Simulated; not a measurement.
# Property card for LiHS

Computed with DFT r2SCAN, scalar-relativistic, plane waves, PAW.

Plane waves to 500 eV, a k mesh through Γ of 4×6×6 on the computed 6-atom cell and Gaussian smearing (0.02 eV); no spin polarisation.

The structure is relaxed at this level of theory with its symmetry kept. Whether it is the stable form of this composition wasn't checked.

```cif
data_structure
_symmetry_space_group_name_H-M 'Ama2'
_symmetry_Int_Tables_number 40
_cell_length_a 6.1114
_cell_length_b 5.6005
_cell_length_c 5.5083
_cell_angle_alpha 90.000
_cell_angle_beta 90.000
_cell_angle_gamma 90.000
_cell_volume 188.53
loop_
_atom_site_label
_atom_site_type_symbol
_atom_site_symmetry_multiplicity
_atom_site_Wyckoff_symbol
_atom_site_fract_x
_atom_site_fract_y
_atom_site_fract_z
_atom_site_occupancy
Li1 Li 4 a 0.50000 0.00000 0.50128 1
H1 H 4 b 0.25000 0.57055 0.55987 1
S1 S 4 b 0.75000 0.26318 0.73585 1
```

(1) Formation energy from the elements' standard states (uncorrected)?

(2) Generalised Kohn–Sham band gap?

(3) Löwdin character of the top 1 eV of the valence band?

(4) Löwdin character of the lowest 1 eV of the conduction band?

(5) Electron masses at the edge by Cartesian direction of the standard setting (m_e; degenerate bands sorted by energy; no spin-orbit coupling)?

(6) Hole masses at the edge by Cartesian direction of the standard setting (m_e; degenerate bands sorted by energy; no spin-orbit coupling)?

(7) Bulk modulus?

(8) Its pressure derivative?

(9) Electronic dielectric constant xx, yy, zz of the standard setting (independent particles)?

(10) Bader charges (e)?

## Answers

(1) -0.870 eV/atom.

(2) 3.95 eV, direct at Γ.

(3) S 3p 97 %.

(4) H 1s 42 %, S 3p 26 %, S 3s 13 %, unprojected 15 %.

(5) x: 0.79; y: 0.41; z: 0.45.

(6) x: 0.49; y: 2.0; z: 1.8.

(7) 22.8 GPa.

(8) 3.9.

(9) 3.2, 3.3, 3.3.

(10) Li (2 in the cell) 0.89, H (2 in the cell) -0.04, S (2 in the cell) -0.85.

Cost: 12 runs of about 17 core-minutes in all, on Arm Neoverse V1 (shared hosts).